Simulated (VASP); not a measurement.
TaAgO3:

```xyz
10
Lattice="2.7641 1.5958 4.5720 -2.7641 1.5958 4.5720 0.0000 -3.1917 4.5720" Properties=species:S:1:pos:R:3 pbc="T T T"
Ta    0.0000    0.0000    0.0000
Ta    0.0000    0.0000    6.8580
Ag    0.0000    0.0000    3.4180
Ag    0.0000    0.0000   10.2760
O     0.3038    1.6423    8.0147
O    -1.5741   -0.5581    8.0147
O     1.2704   -1.0842    8.0147
O     1.4937    0.5116    5.7287
O    -0.3038   -1.5494    5.7287
O    -1.1899    1.0378    5.7287
```

```yaml
Program: VASP 6.6.1
Task: relaxation of cell and atoms
Functional: PBEsol
Potentials_or_basis: VASP PAW PBE potentials, release 64 (Ta_pv, Ag, O)
Cutoff: 600 eV
k_mesh: 6 × 6 × 6
Occupations: gaussian, width 0.03 eV
Spin: no spin polarisation
```

At the start: pressure 0.6 GPa; volume 12.10 Å³/atom.

**Question.** How do energy, volume and symmetry change on relaxing?

**Answer.** Over 18 steps the energy falls by 15.9 meV/atom and the volume is 11.96 Å³/atom (-1.1 %); space group R-3c (No. 167, to 0.05 Å).

Step by step:
| step | energy change (eV) | largest force (eV/Å) | pressure (GPa) | volume (Å³) |
| --- | --- | --- | --- | --- |
| 1 | 0.0000 | 0.7967 | 0.58 | 121.00 |
| 2 | -0.1096 | 0.1709 | -1.98 | 121.77 |
| 3 | -0.1119 | 0.1127 | -2.31 | 121.92 |
| 4 | -0.1071 | 0.2797 | 3.31 | 118.93 |
| 5 | -0.1239 | 0.1700 | 0.18 | 120.53 |
| 6 | -0.1326 | 0.1457 | 0.24 | 120.36 |
| 7 | -0.1484 | 0.1271 | 0.52 | 119.85 |
| 8 | -0.1273 | 0.2960 | 1.32 | 118.82 |
| 9 | -0.1501 | 0.1468 | 0.70 | 119.64 |
| 10 | -0.1547 | 0.0822 | -0.76 | 120.21 |
| 11 | -0.1547 | 0.0824 | -0.77 | 120.21 |
| 12 | -0.1584 | 0.0104 | -0.24 | 119.80 |
| 13 | -0.1587 | 0.0183 | -0.06 | 119.66 |
| 14 | -0.1590 | 0.0087 | 0.07 | 119.59 |
| 15 | -0.1590 | 0.0096 | 0.21 | 119.51 |
| 16 | -0.1590 | 0.0062 | 0.15 | 119.53 |
| 17 | -0.1591 | 0.0098 | -0.16 | 119.69 |
| 18 | -0.1591 | 0.0068 | -0.01 | 119.62 |

Final structure:
```
CELL_PARAMETERS angstrom
2.73810 1.58084 4.60583
-2.73810 1.58084 4.60583
0.00000 -3.16168 4.60583
ATOMIC_POSITIONS crystal
Ta 0.00066 0.00066 0.00066
Ta 0.50066 0.50066 0.50066
Ag 0.25020 0.25020 0.25020
Ag 0.75020 0.75020 0.75020
O 0.81958 0.68152 0.25024
O 0.25024 0.81958 0.68152
O 0.68152 0.25024 0.81958
O 0.75024 0.18152 0.31958
O 0.18152 0.31958 0.75024
O 0.31958 0.75024 0.18152
```

Caveat: the PAW data sets were made with another functional, which shifts forces and pressure a little.

Run time: the PBEsol cell relaxation behind this (10 atoms in its input) needed 7.7 min (wall time) on 8 MPI ranks of Intel Xeon Platinum 8488C (Sapphire Rapids). The command was `mpirun -np 8 vasp_std > vasp.out`. The host was shared with other jobs, which can slow a run.
